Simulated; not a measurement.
The system is InPd3.

```
In Pd
1.0
    -2.06615    2.06615    3.75950
     2.06615   -2.06615    3.75950
     2.06615    2.06615   -3.75950
In Pd
1 3
Direct
  0.00000 0.00000 0.00000
  0.50000 0.50000 0.00000
  0.25000 0.75000 0.50000
  0.75000 0.25000 0.50000
```

The cell comes from a database or a generator and needn't be the stable form of this composition.

* Program: an electronic-structure code
* Task: single point
* Functional: PBE
* Potentials or basis: built-in PAW
* Cutoff: 420 eV (not typed: the program's choice for these potentials)
* k mesh: 9 × 9 × 9
* Occupations: fermi-dirac, width 0.05 eV
* Spin: no spin polarisation

On this cell: pressure 4.0 GPa; largest force under 0.003 eV/Å; band gap on the k mesh none (metal or under the smearing width).

The same run follows on a disturbed copy (atoms moved at random, drawn with an rms of 0.05 Å):

```xyz
4
Lattice="-2.0662 2.0662 3.7595 2.0662 -2.0662 3.7595 2.0662 2.0662 -3.7595" Properties=species:S:1:pos:R:3 pbc="T T T"
In    0.0137   -0.0168    0.0330
Pd   -0.0609   -0.0323    3.7563
Pd    2.0578   -0.0268    1.8559
Pd   -0.0027    2.0292    1.9286
```

**Question.** What changes?

**Answer.** The energy (extrapolated to zero smearing) moves by +6.8 meV/atom; pressure 4.3 GPa; largest force 0.419 eV/Å; band gap on the k mesh none (metal or under the smearing width).

Forces on the atoms (eV/Å):
```
In  -0.289 -0.098 -0.168
Pd   0.398  0.041  0.123
Pd  -0.031 -0.025  0.269
Pd  -0.078  0.082 -0.223
```

Stress tensor (GPa, compression positive):
```
 3.83  0.04  0.07
 0.04  4.48 -0.02
 0.07 -0.02  4.49
```

Of two timed runs behind this (PBE single point; inputs of 4 atoms), the shorter took 3.9 s of wall time and the longer 31 s, on 2 threads of Arm Neoverse V2. Launch command: `dft run input.yaml --threads 2 --pin off --max-ram 5120MiB --backend cpu --events-out ev --progress --plain --runs-dir out`. The hosts were shared with other jobs. The program was a development build.
